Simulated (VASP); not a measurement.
Input of a VASP 6.6.1 run:

File HfTe2.cif:

```cif
data_HfTe2
_cell_length_a 3.70621599
_cell_length_b 3.70621599
_cell_length_c 6.52826725
_cell_angle_alpha 90.00000000
_cell_angle_beta 90.00000000
_cell_angle_gamma 120.00000000
_space_group_name_H-M_alt 'P-3m1'
_space_group_name_Hall '-P 3 2"'
_space_group_IT_number 164
loop_
_space_group_symop_operation_xyz
'x,y,z'
'-x,-y,-z'
'-y,x-y,z'
'y,-x+y,-z'
'-x+y,-x,z'
'x-y,x,-z'
'y,x,-z'
'-y,-x,z'
'x-y,-y,-z'
'-x+y,y,z'
'-x,-x+y,-z'
'x,x-y,z'
loop_
_atom_site_label
_atom_site_type_symbol
_atom_site_symmetry_multiplicity
_atom_site_Wyckoff_symbol
_atom_site_fract_x
_atom_site_fract_y
_atom_site_fract_z
_atom_site_occupancy
Hf1 Hf 1 a 0.0000000000 0.0000000000 0.0000000000 1
Te1 Te 2 d 0.6666666667 0.3333333333 0.7526993500 1
```

The input POSCAR:

```
Hf Te
 1.0000000000000000
     3.7062159900000000    0.0000000000000000    0.0000000000000000
    -1.8531079949999991    3.2096771992520932    0.0000000000000000
     0.0000000000000000    0.0000000000000000    6.5282672499999999
 Hf  Te 
   1   2
Cartesian
  0.0000000000000000  0.0000000000000000  0.0000000000000000
  1.8531079951853111  1.0698923996437084  4.9138225157012876
 -0.0000000001853103  2.1397847996083850  1.6144447342987125
```

File INCAR.step1:

```
ALGO = Normal
EDIFF = 1E-5
ENCUT = 520
GGA = PE
ISIF = 2
ISMEAR = 0
LASPH = True
LCHARG = False
LREAL = False
LWAVE = True
NELM = 100
PREC = Accurate
SIGMA = 0.05
```

File INCAR.step2:

```
ALGO = Normal
EDIFF = 1E-7
ENCUT = 520
ISIF = 2
ISMEAR = 0
ISTART = 1
LASPH = True
LCHARG = False
LREAL = False
LWAVE = False
METAGGA = MBJ
NELM = 100
PREC = Accurate
SIGMA = 0.05
```

File KPOINTS:

```
k-points
0
Gamma
  8 8 4
```

Potentials or basis: VASP PAW PBE potentials, release 64 (Hf_pv, Te).

Command:

```bash
$ ase convert -i cif -o vasp HfTe2.cif POSCAR
$ cat potpaw_PBE.64/Hf_pv/POTCAR potpaw_PBE.64/Te/POTCAR > POTCAR
$ cp INCAR.step1 INCAR
$ mpirun -np 1 vasp_std > vasp.out
$ cp INCAR.step2 INCAR
$ mpirun -np 1 vasp_std > vasp.out
```

(1) Predict the band gap on the k mesh.

Answers

(1) none (metal or under the smearing width).

Run time: the TB-mBJ single point behind this (3 atoms in its input) took 2.3 min (wall time) on one MPI rank of Intel Xeon 6975P-C (Granite Rapids). The host was shared with other jobs, which can slow a run.
